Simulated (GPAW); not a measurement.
Wanted: an ASE script for a GPAW 26.7.0 run.

```
Task                : single point
Functional          : PBE
Potentials or basis : GPAW PAW data sets (gpaw-data 1.2.1)
Cutoff              : 800 eV
Basis               : pw
k mesh              : 8 × 8 × 8
Occupations         : gaussian, width 0.05 eV
Spin                : no spin polarisation
Maxiter             : 150
```

The structure of LaS lies in POSCAR:

```
LaS
1.0
    0.0000000000      2.9270000000      2.9270000000
    2.9270000000      0.0000000000      2.9270000000
    2.9270000000      2.9270000000      0.0000000000
La S
1 1
Direct
    0.0000000000      0.0000000000      0.0000000000
    0.5000000000      0.5000000000      0.5000000000
```

These files were run (other wordings do the same):

run.py

```python
from ase.dft.bandgap import bandgap
from ase.io import read, write
from ase.units import GPa
from gpaw import GPAW, PW

atoms = read('POSCAR')

calc = GPAW(mode=PW(800),
            xc='PBE',
            kpts={'size': (8, 8, 8), 'gamma': True},
            occupations={'name': 'methfessel-paxton', 'order': 0, 'width': 0.05},
            nbands=21,
            convergence={'density': 1e-05, 'energy': 1e-05},
            maxiter=150,
            txt='gpaw.txt')
atoms.calc = calc
energy = atoms.get_potential_energy()
forces = atoms.get_forces()
stress = atoms.get_stress()
calc.write('gs.gpw')
write('result.traj', atoms)
print(f'Energy: {energy:.6f} eV')
print('Forces (eV/A):')
print(forces.round(4))
print('Stress (GPa):', (stress / GPa).round(3))
print('Fermi level:', round(calc.get_fermi_level(), 4), 'eV')
print(f'Gap: {bandgap(calc)[0]:.4f} eV, direct: {bandgap(calc, direct=True)[0]:.4f} eV')
```

Potentials or basis: GPAW PAW data sets (gpaw-data 1.2.1), pw.

The run is started by

```console
$ OMP_NUM_THREADS=1 python run.py
```

It gave:

```json
{
 "Pressure": "1.4 GPa",
 "Band gap on the k mesh": "none (metal or under the smearing width)"
}
```

Caveat: one-centre terms of the f shell are cut off.

Run time: 32 s on 1 thread of Arm Neoverse V1, with other jobs on the host, peak memory 0.22 GiB.
